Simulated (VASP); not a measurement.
# ZnAu (Pm-3m) in VASP: a series of runs

One crystal, ZnAu, is run at these levels: PBE; tasks: single point.

Program: VASP 6.6.1. These are calculated values, not measurements. Logs are shortened: lines on timing, memory, paths and dates and some standing lists are left out, and cuts for length are marked.

### 1 The structure

Symmetry: Pm-3m, No. 221, cubic system. The conventional cell has a = 3.147 Å, b = 3.147 Å, c = 3.147 Å, α = 90.00°, β = 90.00°, γ = 90.00°. Au (site symmetry m-3m) is surrounded by 8 Zn at 2.73 Å. Around Zn (site symmetry m-3m) lie 8 Au at 2.73 Å.

### 2 Single point, PBE

INCAR reads:

```
SYSTEM = ZnAu
PREC     = Accurate       ! precision mode
ENCUT    = 300            ! plane-wave cutoff, eV
EDIFF    = 1E-6           ! SCF threshold, eV
ISMEAR   = 0              ! smearing method
SIGMA    = 0.2            ! smearing width, eV
LREAL    = .FALSE.        ! projectors in reciprocal space
LASPH    = .TRUE.         ! aspherical terms in the spheres
NELM     = 100            ! most SCF steps
ALGO     = Normal         ! electronic algorithm
ISIF     = 2              ! what is computed and relaxed
LWAVE    = .FALSE.        ! write WAVECAR
LCHARG   = .FALSE.        ! write CHGCAR
GGA      = PE             ! functional
NBANDS   = 18             ! bands
ADDGRID  = .FALSE.
```

KPOINTS reads:

```
regular mesh
0
G
  3 3 3
  0 0 0
```

POSCAR reads:

```
ZnAu
1.0
    3.1470000000      0.0000000000      0.0000000000
    0.0000000000      3.1470000000      0.0000000000
    0.0000000000      0.0000000000      3.1470000000
Au Zn
1 1
Direct
    0.0000000000      0.0000000000      0.0000000000
    0.5000000000      0.5000000000      0.5000000000
```

Potentials or basis: VASP PAW PBE potentials, release 64 (Au, Zn).

Started as:

```bash
$ cat potpaw_PBE.64/Au/POTCAR potpaw_PBE.64/Zn/POTCAR > POTCAR
$ mpirun -np 1 vasp_std > vasp.out
```

OUTCAR:

```text
SYSTEM = ZnAu
   PREC = Accurate
   ENCUT = 300
   EDIFF = 1E-6
   ISMEAR = 0
   LREAL = .FALSE.
   LASPH = .TRUE.
   NELM = 100
   ISIF = 2
   GGA = PE

 Found      4 irreducible k-points:

 Following reciprocal coordinates:
            Coordinates               Weight
  0.000000  0.000000  0.000000      1.000000
  0.333333  0.000000  0.000000      6.000000
  0.333333  0.333333  0.000000     12.000000
  0.333333  0.333333  0.333333      8.000000
   k-points           NKPTS =      4   k-points in BZ     NKDIM =      4   number of bands    NBANDS=     18
   number of dos      NEDOS =    301   number of ions     NIONS =      2
   total plane-waves  NPLWV =   5832
   dimension x,y,z NGX =    18 NGY =   18 NGZ =   18
   dimension x,y,z NGXF=    36 NGYF=   36 NGZF=   36
   ions per type =               1   1
   NGX,Y,Z   is equivalent  to a cutoff of   9.51,  9.51,  9.51 a.u.
   NGXF,Y,Z  is equivalent  to a cutoff of  19.02, 19.02, 19.02 a.u.
 SYSTEM =  ZnAu
   PREC   = accura    normal or accurate (medium, high low for compatibility)
   ISTART =      0    job   : 0-new  1-cont  2-samecut
   ICHARG =      2    charge: 1-file 2-atom 10-const
   ISPIN  =      1    spin polarized calculation?
   LNONCOLLINEAR =      F non collinear calculations
   LSORBIT =      F    spin-orbit coupling
   LASPH  =      T    aspherical Exc in radial PAW
   ENCUT  =  300.0 eV  22.05 Ry    4.70 a.u.   4.44  4.44  4.44*2*pi/ulx,y,z
   NELM   =    100;   NELMIN=  2; NELMDL= -5     # of ELM steps
   EDIFF  = 0.1E-05   stopping-criterion for ELM
[... 8 lines left out ...]
   TEBEG  =    0.0;   TEEND  =   0.0 temperature during run
   PSTRESS=    0.0 pullay stress
   NELECT =      23.0000    total number of electrons
   NUPDOWN=      -1.0000    fix difference up-down
   EMIN   =  10.00;   EMAX   =-10.00  energy-range for DOS
   EFERMI =   0.00;   METHOD = LEGACY
   ISMEAR =     0;   SIGMA  =   0.20  broadening in eV -4-tet -1-fermi 0-gaus
   EFERMI_NEDOS =   21; number of points for ismear=-14 and -15
   IALGO  =     38    algorithm
   IMIX   =      4    mixing-type and parameters
     AMIX     =   0.40;   BMIX     =  1.00
     AMIX_MAG =   1.60;   BMIX_MAG =  1.00
  volume/ion in A,a.u.               =      15.58       105.16
  Fermi-wavevector in a.u.,A,eV,Ry     =   1.479406  2.795672 29.778283  2.188642
  Thomas-Fermi vector in A             =   2.593568
   LORBIT       =      0    0 simple, 1 ext, 2 COOP (PROOUT), +10 PAW based schemes
   GGA     = PE    functional components
   LHFCALC =     F    Hartree Fock is set to
   AEXX    =    0.0000 exact exchange contribution
   IVDW    =     0    specifies the selected vdW correction
   LEPSILON=     F    determine dielectric tensor
   LRPA    =     F    only Hartree local field effects (RPA)
 non-spin polarized calculation
 Gauss-broadening in eV      SIGMA  =   0.20
  energy-cutoff  :      300.00
  volume of cell :       31.17
 maximum number of plane-waves:       371
 NGX is ok and might be reduce to    18
   NGX =  9   NGY =  9   NGZ =  9

 number of electron      22.9999910 magnetization

 Free energy of the ion-electron system (eV)
  ---------------------------------------------------
  ext. energy  EPLUGINS =         0.00000000
  ---------------------------------------------------
  free energy    TOTEN  =        -4.52623301 eV

  energy without entropy =       -4.47856518  energy(sigma->0) =       -4.50239910

 E-fermi :   7.2822     XC(G=0): -12.3906

 val. band max:        7.2371702961   @ k =   0.3333   0.3333   0.0000
 cond. band min:       8.9130012288   @ k =   0.3333   0.3333   0.0000
 fundamental gap:      1.6758309327
 Fermi energy:         7.2822327071

 k-point     1 :       0.0000    0.0000    0.0000
  band No.  band energies     occupation
      1      -3.5303      2.00000
      2      -1.0079      2.00000
      3      -1.0079      2.00000
      4      -0.2977      2.00000
      5      -0.2977      2.00000
      6      -0.2977      2.00000
[... 10 lines left out ...]
     17      19.2331      0.00000
     18      25.3980      0.00000

 k-point     2 :       0.3333    0.0000    0.0000
  band No.  band energies     occupation
      1      -1.7326      2.00000
      2      -0.6536      2.00000
      3      -0.5979      2.00000
      4      -0.3007      2.00000
      5      -0.3007      2.00000
      6      -0.1735      2.00000
[... 10 lines left out ...]
     17      21.6578      0.00000
     18      21.7648      0.00000

 k-point     3 :       0.3333    0.3333    0.0000
  band No.  band energies     occupation
      1      -1.1940      2.00000
      2      -0.8384      2.00000
      3      -0.5500      2.00000
      4      -0.3915      2.00000
      5      -0.2031      2.00000
      6       0.4208      2.00000
[... 10 lines left out ...]
     17      21.0640      0.00000
     18      21.5556      0.00000

 k-point     4 :       0.3333    0.3333    0.3333
  band No.  band energies     occupation
      1      -0.7516      2.00000
      2      -0.5646      2.00000
      3      -0.5646      2.00000
      4      -0.2460      2.00000
      5      -0.2460      2.00000
      6       0.2549      2.00000
[... 10 lines left out ...]
     17      16.0244      0.00000
     18      20.4044      0.00000

------------------------ aborting loop because EDIFF is reached ----------------------------------------

  FORCE on cell =-STRESS in cart. coord.  units (eV):
  Direction    XX          YY          ZZ          XY          YZ          ZX
  --------------------------------------------------------------------------------------
  -------------------------------------------------------------------------------------
  Total        0.4568278      0.4568278      0.4568278      0.0000000      0.0000000      0.0000000
  in kB       23.4840456     23.4840456     23.4840456      0.0000000      0.0000000      0.0000000
  external PRESSURE =      23.4840456 kB  Pullay stress =       0.0000000 kB

 VOLUME and BASIS-vectors are now :
 -----------------------------------------------------------------------------
  energy-cutoff  :      300.00
  volume of cell :       31.17
      direct lattice vectors                 reciprocal lattice vectors
     3.147000000  0.000000000  0.000000000     0.317762949  0.000000000  0.000000000
     0.000000000  3.147000000  0.000000000     0.000000000  0.317762949  0.000000000
     0.000000000  0.000000000  3.147000000     0.000000000  0.000000000  0.317762949

 POSITION                                       TOTAL-FORCE (eV/Angst)
 -----------------------------------------------------------------------------------
      0.00000      0.00000      0.00000         0.000000      0.000000      0.000000
      1.57350      1.57350      1.57350         0.000000      0.000000      0.000000
 -----------------------------------------------------------------------------------
    total drift:                                0.000000     -0.000000      0.000000

  FREE ENERGIE OF THE ION-ELECTRON SYSTEM (eV)
  ---------------------------------------------------
  free  energy   TOTEN  =        -4.5262330089 eV

  energy  without entropy=       -4.4785651819  energy(sigma->0) =       -4.50239910
```

It took 6.5 s on 1 thread of AMD EPYC, shared host; peak memory 0.08 GiB.

These settings aren't checked as converged: the numbers below hold their error.

What came out:

| Quantity | Value |
| --- | --- |
| Free energy | -4.5262 eV |
| Band gap on the k mesh | none (metal or under the smearing width) |

Caveat: the k mesh is coarse (spacing up to 0.67 Å⁻¹), so the values aren't converged; the cutoff is under 1.25 times the usual one of these potentials, so pressure, stress and relaxed cells hold a basis-set (Pulay) error.

### 3 Single point, PBE

INCAR: that of step 2 with these lines changed.

```diff
@@ -2,3 +2,3 @@
 PREC     = Accurate       ! precision mode
-ENCUT    = 300            ! plane-wave cutoff, eV
+ENCUT    = 350            ! plane-wave cutoff, eV
 EDIFF    = 1E-6           ! SCF threshold, eV
```

KPOINTS is that of step 2.

POSCAR is that of step 2.

Potentials or basis: VASP PAW PBE potentials, release 64 (Au, Zn).

Started as:

```bash
$ cat potpaw_PBE.64/Au/POTCAR potpaw_PBE.64/Zn/POTCAR > POTCAR
$ mpirun -np 1 vasp_std > vasp.out
```

OUTCAR:

```text
SYSTEM = ZnAu
   PREC = Accurate
   ENCUT = 350
   EDIFF = 1E-6
   ISMEAR = 0
   LREAL = .FALSE.
   LASPH = .TRUE.
   NELM = 100
   ISIF = 2
   GGA = PE

 Found      4 irreducible k-points:

 Following reciprocal coordinates:
            Coordinates               Weight
  0.000000  0.000000  0.000000      1.000000
  0.333333  0.000000  0.000000      6.000000
  0.333333  0.333333  0.000000     12.000000
  0.333333  0.333333  0.333333      8.000000
   k-points           NKPTS =      4   k-points in BZ     NKDIM =      4   number of bands    NBANDS=     18
   number of dos      NEDOS =    301   number of ions     NIONS =      2
   total plane-waves  NPLWV =   8000
   dimension x,y,z NGX =    20 NGY =   20 NGZ =   20
   dimension x,y,z NGXF=    40 NGYF=   40 NGZF=   40
   ions per type =               1   1
   NGX,Y,Z   is equivalent  to a cutoff of  10.57, 10.57, 10.57 a.u.
   NGXF,Y,Z  is equivalent  to a cutoff of  21.13, 21.13, 21.13 a.u.
 SYSTEM =  ZnAu
   PREC   = accura    normal or accurate (medium, high low for compatibility)
   ISTART =      0    job   : 0-new  1-cont  2-samecut
   ICHARG =      2    charge: 1-file 2-atom 10-const
   ISPIN  =      1    spin polarized calculation?
   LNONCOLLINEAR =      F non collinear calculations
   LSORBIT =      F    spin-orbit coupling
   LASPH  =      T    aspherical Exc in radial PAW
   ENCUT  =  350.0 eV  25.72 Ry    5.07 a.u.   4.80  4.80  4.80*2*pi/ulx,y,z
   NELM   =    100;   NELMIN=  2; NELMDL= -5     # of ELM steps
   EDIFF  = 0.1E-05   stopping-criterion for ELM
[... 8 lines left out ...]
   TEBEG  =    0.0;   TEEND  =   0.0 temperature during run
   PSTRESS=    0.0 pullay stress
   NELECT =      23.0000    total number of electrons
   NUPDOWN=      -1.0000    fix difference up-down
   EMIN   =  10.00;   EMAX   =-10.00  energy-range for DOS
   EFERMI =   0.00;   METHOD = LEGACY
   ISMEAR =     0;   SIGMA  =   0.20  broadening in eV -4-tet -1-fermi 0-gaus
   EFERMI_NEDOS =   21; number of points for ismear=-14 and -15
   IALGO  =     38    algorithm
   IMIX   =      4    mixing-type and parameters
     AMIX     =   0.40;   BMIX     =  1.00
     AMIX_MAG =   1.60;   BMIX_MAG =  1.00
  volume/ion in A,a.u.               =      15.58       105.16
  Fermi-wavevector in a.u.,A,eV,Ry     =   1.479406  2.795672 29.778283  2.188642
  Thomas-Fermi vector in A             =   2.593568
   LORBIT       =      0    0 simple, 1 ext, 2 COOP (PROOUT), +10 PAW based schemes
   GGA     = PE    functional components
   LHFCALC =     F    Hartree Fock is set to
   AEXX    =    0.0000 exact exchange contribution
   IVDW    =     0    specifies the selected vdW correction
   LEPSILON=     F    determine dielectric tensor
   LRPA    =     F    only Hartree local field effects (RPA)
 non-spin polarized calculation
 Gauss-broadening in eV      SIGMA  =   0.20
  energy-cutoff  :      350.00
  volume of cell :       31.17
 maximum number of plane-waves:       467
 NGX is ok and might be reduce to    20
   NGX =  9   NGY =  9   NGZ =  9

 number of electron      23.0000070 magnetization

 Free energy of the ion-electron system (eV)
  ---------------------------------------------------
  ext. energy  EPLUGINS =         0.00000000
  ---------------------------------------------------
  free energy    TOTEN  =        -4.51957654 eV

  energy without entropy =       -4.47190872  energy(sigma->0) =       -4.49574263

 E-fermi :   7.2808     XC(G=0): -12.3898

 val. band max:        7.2357600406   @ k =   0.3333   0.3333   0.0000
 cond. band min:       8.9119955766   @ k =   0.3333   0.3333   0.0000
 fundamental gap:      1.6762355359
 Fermi energy:         7.2808224516

 k-point     1 :       0.0000    0.0000    0.0000
  band No.  band energies     occupation
      1      -3.5288      2.00000
      2      -1.0154      2.00000
      3      -1.0154      2.00000
      4      -0.3062      2.00000
      5      -0.3062      2.00000
      6      -0.3062      2.00000
[... 10 lines left out ...]
     17      19.2185      0.00000
     18      25.3974      0.00000

 k-point     2 :       0.3333    0.0000    0.0000
  band No.  band energies     occupation
      1      -1.7316      2.00000
      2      -0.6617      2.00000
      3      -0.6051      2.00000
      4      -0.3092      2.00000
      5      -0.3092      2.00000
      6      -0.1821      2.00000
[... 10 lines left out ...]
     17      21.6593      0.00000
     18      21.7567      0.00000

 k-point     3 :       0.3333    0.3333    0.0000
  band No.  band energies     occupation
      1      -1.1985      2.00000
      2      -0.8450      2.00000
      3      -0.5586      2.00000
      4      -0.3998      2.00000
      5      -0.2118      2.00000
      6       0.4159      2.00000
[... 10 lines left out ...]
     17      21.0645      0.00000
     18      21.5518      0.00000

 k-point     4 :       0.3333    0.3333    0.3333
  band No.  band energies     occupation
      1      -0.7591      2.00000
      2      -0.5728      2.00000
      3      -0.5728      2.00000
      4      -0.2543      2.00000
      5      -0.2543      2.00000
      6       0.2525      2.00000
[... 10 lines left out ...]
     17      16.0211      0.00000
     18      20.4036      0.00000

------------------------ aborting loop because EDIFF is reached ----------------------------------------

  FORCE on cell =-STRESS in cart. coord.  units (eV):
  Direction    XX          YY          ZZ          XY          YZ          ZX
  --------------------------------------------------------------------------------------
  -------------------------------------------------------------------------------------
  Total        0.4238782      0.4238782      0.4238782     -0.0000000     -0.0000000      0.0000000
  in kB       21.7902087     21.7902087     21.7902087     -0.0000000     -0.0000000      0.0000000
  external PRESSURE =      21.7902087 kB  Pullay stress =       0.0000000 kB

 VOLUME and BASIS-vectors are now :
 -----------------------------------------------------------------------------
  energy-cutoff  :      350.00
  volume of cell :       31.17
      direct lattice vectors                 reciprocal lattice vectors
     3.147000000  0.000000000  0.000000000     0.317762949  0.000000000  0.000000000
     0.000000000  3.147000000  0.000000000     0.000000000  0.317762949  0.000000000
     0.000000000  0.000000000  3.147000000     0.000000000  0.000000000  0.317762949

 POSITION                                       TOTAL-FORCE (eV/Angst)
 -----------------------------------------------------------------------------------
      0.00000      0.00000      0.00000         0.000000      0.000000      0.000000
      1.57350      1.57350      1.57350         0.000000      0.000000      0.000000
 -----------------------------------------------------------------------------------
    total drift:                               -0.000000      0.000000      0.000000

  FREE ENERGIE OF THE ION-ELECTRON SYSTEM (eV)
  ---------------------------------------------------
  free  energy   TOTEN  =        -4.5195765442 eV

  energy  without entropy=       -4.4719087171  energy(sigma->0) =       -4.49574263
```

Run time: 7.7 s. Hardware: 1 thread of AMD EPYC, shared host; peak memory 0.09 GiB.

The run converged, but some of its settings lie outside the range that counts as converged, so its numbers aren't taken as properties of the crystal.

Results:

* Free energy: -4.5196 eV
* Pressure: 2.2 GPa
* Band gap on the k mesh: none (metal or under the smearing width)

Caveat: the k mesh is coarse (spacing up to 0.67 Å⁻¹), so the values aren't converged.

### 4 Single point, PBE

INCAR: that of step 3 with these lines changed.

```diff
@@ -2,3 +2,3 @@
 PREC     = Accurate       ! precision mode
-ENCUT    = 350            ! plane-wave cutoff, eV
+ENCUT    = 200            ! plane-wave cutoff, eV
 EDIFF    = 1E-6           ! SCF threshold, eV
```

KPOINTS reads:

```
regular mesh
0
G
  4 4 4
  0 0 0
```

POSCAR is that of step 3.

Started as:

```bash
$ cat potpaw_PBE.64/Au/POTCAR potpaw_PBE.64/Zn/POTCAR > POTCAR
$ mpirun -np 1 vasp_std > vasp.out
```

Wall time 7 s (1 thread of AMD EPYC, shared host); peak memory 0.08 GiB.

The run converged, but a check on its numbers failed (symmetry, net force, bounds or a known fault of this set-up), so they aren't taken as properties of the crystal.

Caveat: the k mesh is coarse (spacing up to 0.50 Å⁻¹), so the values aren't converged; the cutoff lies under the usual one of these potentials, so the numbers hold a large basis-set error; the pressure on the cell as given is tens of GPa.

### 5 Single point, PBE

INCAR: that of step 4 with these lines changed.

```diff
@@ -2,3 +2,3 @@
 PREC     = Accurate       ! precision mode
-ENCUT    = 200            ! plane-wave cutoff, eV
+ENCUT    = 400            ! plane-wave cutoff, eV
 EDIFF    = 1E-6           ! SCF threshold, eV
```

KPOINTS reads:

```
regular mesh
0
G
  3 3 3
  0 0 0
```

POSCAR is that of step 4.

Started as:

```bash
$ cat potpaw_PBE.64/Au/POTCAR potpaw_PBE.64/Zn/POTCAR > POTCAR
$ mpirun -np 1 vasp_std > vasp.out
```

Run time: 8.8 s. Hardware: 1 thread of AMD EPYC, shared host; peak memory 0.1 GiB.

The run converged, but some of its settings lie outside the range that counts as converged, so its numbers aren't taken as properties of the crystal.

What came out:

```yaml
Free_energy: -4.5194 eV
Pressure: 2.5 GPa
Band_gap_on_the_k_mesh: none (metal or under the smearing width)
```

Caveat: the k mesh is coarse (spacing up to 0.67 Å⁻¹), so the values aren't converged.

### 6 Single point, PBE

INCAR: that of step 5 with these lines changed.

```diff
@@ -2,3 +2,3 @@
 PREC     = Accurate       ! precision mode
-ENCUT    = 400            ! plane-wave cutoff, eV
+ENCUT    = 500            ! plane-wave cutoff, eV
 EDIFF    = 1E-6           ! SCF threshold, eV
```

KPOINTS is that of step 5.

POSCAR is that of step 5.

Potentials or basis: VASP PAW PBE potentials, release 64 (Au, Zn).

Started as:

```bash
$ cat potpaw_PBE.64/Au/POTCAR potpaw_PBE.64/Zn/POTCAR > POTCAR
$ mpirun -np 1 vasp_std > vasp.out
```

Wall time 8.3 s (1 thread of AMD EPYC, shared host); peak memory 0.1 GiB.

These settings aren't checked as converged: the numbers below hold their error.

Results:

```
Free energy            : -4.5201 eV
Pressure               : 2.8 GPa
Band gap on the k mesh : none (metal or under the smearing width)
```

Caveat: the k mesh is coarse (spacing up to 0.67 Å⁻¹), so the values aren't converged.

### 7 The reference run

An earlier run on the cell as given: functional PBE; potentials or basis VASP PAW PBE potentials, release 64 (Au, Zn); cutoff 520 eV; k mesh 8 × 8 × 8; occupations fermi-dirac, width 0.05 eV; no spin polarisation.

- Pressure: 5.2 GPa
- Band gap on the k mesh: none (metal or under the smearing width)
